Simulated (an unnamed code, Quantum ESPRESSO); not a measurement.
ScGa3: energy against volume and a worked fit

```cif
data_structure
_symmetry_space_group_name_H-M 'Pm-3m'
_symmetry_Int_Tables_number 221
_cell_length_a 4.0950
_cell_length_b 4.0950
_cell_length_c 4.0950
_cell_angle_alpha 90.000
_cell_angle_beta 90.000
_cell_angle_gamma 90.000
_cell_volume 68.67
loop_
_atom_site_label
_atom_site_type_symbol
_atom_site_symmetry_multiplicity
_atom_site_Wyckoff_symbol
_atom_site_fract_x
_atom_site_fract_y
_atom_site_fract_z
_atom_site_occupancy
Ga1 Ga 3 c 0.50000 0.50000 0.00000 1
Sc1 Sc 1 a 0.00000 0.00000 0.00000 1
```

The cell was scaled at fixed shape and fractions and run with Quantum ESPRESSO, GBRV 1.5 PBEsol, cutoff 612 eV; PBEsol, k mesh 7 × 7 × 7 on the cell of 4 atoms, fermi-dirac occupations of 0.05 eV, no spin polarisation, no spin-orbit coupling. Energies are those that the program minimises, any entropy of the smearing included. For a metal such a mesh isn't converged to the digits shown.

| V (Å³/atom) | energy over the lowest row (meV/atom) |
| --- | --- |
| 16.1373 | 2.87 |
| 16.4806 | 0.00 |
| 16.8239 | 0.86 |
| 17.1673 | 4.84 |
| 17.5106 | ? |
| 17.8540 | 20.76 |
| 18.1973 | 32.18 |

Problem. Fit the third-order Birch-Murnaghan form, give V0, B0 and B′, and predict the energy left open.

Solution. With y = (V0/V)^(2/3), E = E0 + (9 V0 B0/16) [(y - 1)³ B′ + (y - 1)² (6 - 4y)]. Least squares through the rows shown give V0 = 16.5706 Å³/atom, E0 = -0.08 meV, B0 = 78.50 GPa (1 eV/Å³ = 160.218 GPa) and B′ = 5.19, with a largest miss of 0.04 meV. At V = 17.5106 the form with these constants gives 11.58 meV; the run gave 11.53 meV an atom. Other set-ups at this level, from all their volumes (Å³/atom, GPa): unnamed code, all-electron LAPW, scalar-relativistic: V0 16.550, B0 78.15. Measured volume: 17.13 Å³/atom (arxiv:1205.6836), so the fit lies -3.3 % from it. The runs are for a static lattice.

Wall time of the runs with 4 atoms in the input: PBEsol equation of state in the unnamed code, 44 s on 2 threads of AMD EPYC 7R43 (Zen 3). The hosts were shared, and the unnamed code was a development build. Quantum ESPRESSO was version 7.5.
